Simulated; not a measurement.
The following input was run with an electronic-structure code.

```yaml
crystal:
  lattice:
    - [1.9450458625, 1.1229727523, 7.1377604805]
    - [-1.9450458625, 1.1229727523, 7.1377604805]
    - [0.0, -2.2459455046, 7.1377604805]
  atoms:
    - { symbol: Te, position: [0.5983830483, 0.5983830483, 0.5983830483] }
    - { symbol: Te, position: [0.4016169517, 0.4016169517, 0.4016169517] }
    - { symbol: Pt, position: [0.8774000103, 0.8774000103, 0.8774000103] }
    - { symbol: Pt, position: [0.1225999897, 0.1225999897, 0.1225999897] }
basis:
  ecutwfc: 420
kpoints:
  mp_grid: { grid: [12, 12, 12] }
hamiltonian:
  xc: pbe
scf:
  occupations: { method: gaussian, width: 0.1 }
output:
  forces: true
  stress: true
  eigenvalues: true
  populations: true
```

It can be run as
```bash
dft run input.yaml --threads 1 --pin off --backend cpu --events-out ev --progress --plain --runs-dir out  # memory cap (--max-ram) not shown
```

Level of theory: DFT PBE, scalar-relativistic, plane waves, PAW.

Abridged output:

```
Pseudopotentials: kind: paw
Pseudopotential: Te, paw, valence charge 16, recommended cutoff 420 eV (normal)
Pseudopotential: Pt, paw, valence charge 18, recommended cutoff 420 eV (normal)
Functional definition: PBE
Crystal: 4 atoms, lattice volume = 93.543 Å³
Basis set: ecut = 420 eV, 1847 PW (Γ), FFT grids on a1−a3, a2−a3, a3, exchange–correlation on 54×54×108 points (8 copies of the dense FFT grid, shifted against one another)
Bands: 41, of which v1, the nominal top of the filled ones, is band 34 counted from 1 (33 counted from 0)
Symmetry: 12 space group operations
Space group: R-3m (ITA 166), of the structure as read, at distance tolerance 4.5e-5 Å
k-points: 189 of 1728
Initial density: superposition of atomic densities (neutral atoms: chi_scale 0, normalization atom), corrected by the library's trained network
Initial wavefunctions: pseudopotential atomic-orbital guess
Functional: x = pbe(κ = 0.804, μ = 0.21951497), c = pbe(β = 0.06672455)
SCF iter   1: F=—  HF=-39006.830042 eV  |F-HF|=—  |Δ(HF+E_count)|=         —  Δρ=3.35e-3  dr2=5.73e-3  ethr=1.77e-3  ⟨swp⟩=6.6  Hψ=31143  notcnv=0  defer=5
SCF iter   2: F=—  HF=-39006.832539 eV  |F-HF|=—  |Δ(HF+E_count)|=   2.50e-3  Δρ=1.28e-3  dr2=1.96e-3  ethr=8.43e-6  ⟨swp⟩=2.3  Hψ=14783  notcnv=0  defer=53
SCF iter   3: F=—  HF=-39006.832117 eV  |F-HF|=—  |Δ(HF+E_count)|=   4.22e-4  Δρ=5.55e-4  dr2=4.70e-4  ethr=2.89e-6  ⟨swp⟩=2.0  Hψ=12215  notcnv=0  defer=53
SCF iter   4: F=—  HF=-39006.832008 eV  |F-HF|=—  |Δ(HF+E_count)|=   1.09e-4  Δρ=1.02e-4  dr2=1.09e-5  ethr=6.92e-7  ⟨swp⟩=3.0  Hψ=13586  notcnv=0  defer=53
SCF iter   5: F=—  HF=-39006.832010 eV  |F-HF|=—  |Δ(HF+E_count)|=   2.49e-6  Δρ=2.44e-5  dr2=6.43e-7  ethr=1.60e-8  ⟨swp⟩=2.0  Hψ=11454  notcnv=0  defer=53
SCF iter   6: F=-39006.832010 eV  HF=-39006.832010 eV  |F-HF|=1.62e-8  |Δ(HF+E_count)|=   6.02e-8  Δρ=6.62e-6  dr2=3.84e-8  ethr=1.47e-10  ⟨swp⟩=9.8  Hψ=37834  notcnv=0
SCF 1 converged in 6 iterations: F = -39006.832010 eV  dr2 = 3.84e-8
SCF converged after 6 iterations
Free energy (F): -39006.832010 eV
Harris-Foulkes:  -39006.832010 eV  (|F-HF|=1.62e-8)
Internal energy: -39006.823241 eV  (E = F + TS)
E sigma→0 (E₀):  -39006.827626 eV
Entropy (-TS):   -0.008770 eV (-2.192 meV/atom)
Fermi energy:    14.083292 eV
--- Per-component energies (eV) ---
  E_band       = -967.678208
  E_kinetic    = 1641.573384
  E_local      = -7060.189205  (includes V_loc(G=0)·N_el)
  E_nonlocal   = -220.832309
  E_hartree    = 3414.223463
  E_xc         = -773.769713
  E_vxc        = -816.168389  (∫ρ·V_xc dr)
  E_paw        = -28234.778391  (= ΣΔE_a)
  E_vpaw       = -1340.503686  (= ΣTr[D̂ρ^β])
  E_aug_tail   = -0.000059  (compensation charges beyond the density's cutoff)
  E_ewald      = -7773.050410
  E_smearing   = -0.008770  (= −TS)
--- Forces (eV/Å), atoms counted from 1 ---
  atom   1  Te     0.00000000     0.00000000     1.01818580
  atom   2  Te     0.00000000     0.00000000    -1.01818580
  atom   3  Pt     0.00000000     0.00000000    -2.25914091
  atom   4  Pt     0.00000000     0.00000000     2.25914091
--- Stress (GPa, compression-positive) ---
        7.864972       0.000000       0.000000
        0.000000       7.864972       0.000000
        0.000000       0.000000       0.614242
  P = ⅓ Tr σ = 5.4481 GPa (54.481 kbar)
--- Band table (eV; the first three rows and the last of 189) ---
  k-point 0: bands = ["-84.4798", "-84.4729", "-38.7993", "-38.7993", "-38.7552", "-38.7552", "-38.6550", "-38.5856", "-23.4067", "-23.4067", "-23.4053", "-23.4053", "-23.3610", "-23.3610", "-23.3584", "-23.3584", "-23.3418", "-23.3405", "0.6917", "1.7617", "7.4787", "8.6899", "8.6899", "9.2301", "9.2301", "9.4464", "10.8685", "10.8685", "11.3757", "11.3757", "11.7265", "14.6172", "15.3318", "15.3406", "15.3406", "16.9731", "16.9731", "18.7129", "19.5110", "20.8070", "20.8070"]
  k-point 1: bands = ["-84.4797", "-84.4730", "-38.7998", "-38.7995", "-38.7568", "-38.7549", "-38.6531", "-38.5862", "-23.4067", "-23.4064", "-23.4054", "-23.4050", "-23.3611", "-23.3610", "-23.3585", "-23.3582", "-23.3416", "-23.3403", "0.7635", "1.8026", "7.5572", "8.6869", "8.7090", "9.0881", "9.2998", "9.5141", "10.6674", "10.7403", "11.3998", "11.4536", "11.8579", "14.0398", "15.2661", "15.3041", "15.7876", "16.2882", "16.7625", "19.1170", "19.8079", "20.3895", "21.0054"]
  k-point 2: bands = ["-84.4794", "-84.4733", "-38.8011", "-38.8000", "-38.7610", "-38.7541", "-38.6481", "-38.5882", "-23.4070", "-23.4057", "-23.4057", "-23.4043", "-23.3614", "-23.3609", "-23.3588", "-23.3578", "-23.3412", "-23.3399", "0.9686", "1.9195", "7.7534", "8.6001", "8.7687", "8.8266", "9.4846", "9.6862", "10.4177", "10.5197", "11.3689", "11.5407", "12.0007", "13.2326", "14.8029", "15.0723", "15.2443", "16.2583", "16.5117", "19.2750", "19.8449", "20.3453", "21.2976"]
  k-point 188: bands = ["-84.4798", "-84.4729", "-38.7993", "-38.7993", "-38.7552", "-38.7552", "-38.6549", "-38.5856", "-23.4066", "-23.4066", "-23.4053", "-23.4053", "-23.3612", "-23.3612", "-23.3583", "-23.3583", "-23.3414", "-23.3409", "1.0581", "1.2578", "8.2737", "8.7152", "8.7152", "9.1787", "9.1787", "9.2153", "10.8947", "10.8947", "11.3827", "11.3827", "11.7524", "12.4721", "15.7800", "15.7800", "16.2831", "16.2831", "17.7450", "18.6937", "18.6956", "21.2132", "21.2132"]
--- Löwdin populations: 4 sites ---
  site symbol q [e]
     0     Te     15.8714
     1     Te     15.8714
     2     Pt     17.8998
     3     Pt     17.8998
  spilling = 0.006728 (of n_electrons = 68.000000)
```

The calculation finished and met its thresholds.

Spin–orbit coupling is left out, which can shift energies with elements as heavy as these.

Timing: the PBE single point behind this (4 atoms in its input) took 32 s (wall time) on one thread (processor not recorded). The program was a development build.
